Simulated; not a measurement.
**SrLi2Nb2O7: a short molecular-dynamics run**

What does SrLi2Nb2O7 do over 20 steps of 3 fs at constant energy, with velocities drawn for 300 K? The cell is a database structure of 12 atoms, taken as it stands, without a relaxation.

Method: DFT PBE, plane waves, PAW, scalar-relativistic, no spin polarisation.

## (1) The structure to begin with

The cell holds 12 atoms (Li2Nb2O7Sr): a = 4.003 Å, b = 9.537 Å, c = 4.003 Å, α = 77.90°, β = 89.92°, γ = 102.10°.

As a file:

```xyz
12
Lattice="-2.8289 2.8326 0.0000 2.8289 0.0000 9.1083 2.8289 2.8326 0.0000" Properties=species:S:1:pos:R:3 pbc="T T T"
O     2.8289    2.8326    5.2008
O     0.0000    2.8326    3.9074
Sr    0.0000    0.0000    0.0000
O     0.0000    2.8326    0.0000
Nb    2.8289    2.8326    7.0053
Nb    0.0000    2.8326    2.1029
Li    1.4144    1.4163    4.5541
Li    1.4144    4.2489    4.5541
O     1.4144    1.4163    1.9546
O     1.4144    1.4163    7.1536
O     1.4144    4.2489    7.1536
O     1.4144    4.2489    1.9546
```

## (2) The run

Input file input.yaml:

```yaml
crystal:
  lattice:
    - [-2.828863, 2.832605, 0.0]
    - [2.828863, 0.0, 9.108251]
    - [2.828863, 2.832605, 0.0]
  atoms:
    - { symbol: O, position: [0.2855, 0.571, 0.7145] }
    - { symbol: O, position: [0.7145, 0.429, 0.2855] }
    - { symbol: Sr, position: [0.0, 0.0, 0.0] }
    - { symbol: O, position: [0.5, 0.0, 0.5] }
    - { symbol: Nb, position: [0.38456, 0.76912, 0.61544] }
    - { symbol: Nb, position: [0.61544, 0.23088, 0.38456] }
    - { symbol: Li, position: [0.25, 0.5, 0.25] }
    - { symbol: Li, position: [0.75, 0.5, 0.75] }
    - { symbol: O, position: [0.1073, 0.2146, 0.3927] }
    - { symbol: O, position: [0.3927, 0.7854, 0.1073] }
    - { symbol: O, position: [0.8927, 0.7854, 0.6073] }
    - { symbol: O, position: [0.6073, 0.2146, 0.8927] }
kpoints:
  mp_grid: { grid: [4, 2, 4] }
magnetization:
  spin_polarized: false
scf:
  occupations: { method: gaussian, width: 0.1 }
hamiltonian:
  pseudopotentials: { kind: paw }
  xc: pbe
basis:
  ecutwfc: 420
md:
  timestep: 3.0
  n_steps: 20
  ensemble: nve
  temperature: 300.0
  initial_velocities: maxwell_boltzmann
  seed: 431008
```

On the command line:

```bash
$ dft run input.yaml --threads 2 --pin off --max-ram 2560MiB --backend cpu --events-out ev --progress --plain --runs-dir out
```

What does the calculation give? Wanted: temperature, first and last step; temperature, second half; potential energy, second half; largest change of the total energy; mean square displacement, second half.

As calculated:

```
                             quantity                                     value
                               length                          20 steps of 3 fs
     temperature, first and last step                             300 and 195 K
             temperature, second half             mean 221 K, from 152 to 314 K
        potential energy, second half                +9 meV/atom from the start
   largest change of the total energy                             0.66 meV/atom
mean square displacement, second half  Li 0.051, O 0.013, Sr 0.008, Nb 0.005 Å²
```

The temperature starts at 300 K and averages 221 K in the second half, where it ranges from 152 to 314 K. The total energy strays from its start by at most 0.66 meV/atom, 2.5 % of the mean kinetic energy, fair for a step of 3 fs. The farthest move is 0.31 Å, against a mean nearest distance of 2.0 Å at the start: no atom has changed site so far. A run of 60 fs with 12 atoms shows the motion but fixes no equilibrium value.

Cost: the run behind this (12 atoms in its input) took 2 min of wall time on 2 threads of Arm Neoverse V2. The host was shared with other jobs. The program was a development build.
